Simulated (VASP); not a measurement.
## HCl: single point with PBE+D3(BJ)

Crystal: HCl.

```
H Cl
1.0
     0.00000    5.47500   -5.47500
    -5.47500    0.00000   -5.47500
    -5.47500    5.47500    0.00000
H Cl
8 8
Direct
  0.50000 0.50000 0.00000
  0.00000 0.50000 0.00000
  0.50000 0.00000 0.00000
  0.00000 0.00000 0.00000
  0.50000 0.50000 0.50000
  0.00000 0.50000 0.50000
  0.50000 0.00000 0.50000
  0.00000 0.00000 0.50000
  0.75000 0.75000 0.25000
  0.25000 0.75000 0.25000
  0.75000 0.25000 0.25000
  0.25000 0.25000 0.25000
  0.75000 0.75000 0.75000
  0.25000 0.75000 0.75000
  0.75000 0.25000 0.75000
  0.25000 0.25000 0.75000
```

The cell isn't the ideal one: the relaxed cell repeated 8 times, on the trajectory's mesh.

```json
{
 "Program": "VASP 6.6.1",
 "Task": "single point",
 "Functional": "PBE",
 "Dispersion": "D3(BJ)",
 "Potentials or basis": "VASP PAW PBE potentials, release 64 (H, Cl)",
 "Cutoff": "520 eV",
 "k mesh": "2 × 2 × 2, shifted",
 "Occupations": "gaussian, width 0.1 eV",
 "Spin": "no spin polarisation",
 "Dipole correction": "no",
 "Further INCAR settings": "LREAL = Auto; ALGO = Fast; EDIFF = 1e-06; NBANDS = 46; ISYM = 0"
}
```

```
Pressure                   : -9.8 GPa
Band gap on the k mesh     : 0.56 eV
Dispersion energy per atom : -0.102 eV
```

Levels at points of the mesh, in eV from the valence-band top:
```
           k point  band 28  band 29  band 30  band 31  band 32  band 33  band 34  band 35  band 36  band 37
(0.25, 0.25, 0.25)    -0.22    -0.12    -0.12     0.00     0.00     0.56     0.56     0.56     0.90     2.04
```

Wall time 7.1 min on 1 thread of Intel(R) Xeon(R) Platinum 8559C (Emerald Rapids) (shared host), peak memory 0.51 GiB.

A k mesh can miss the band edges.
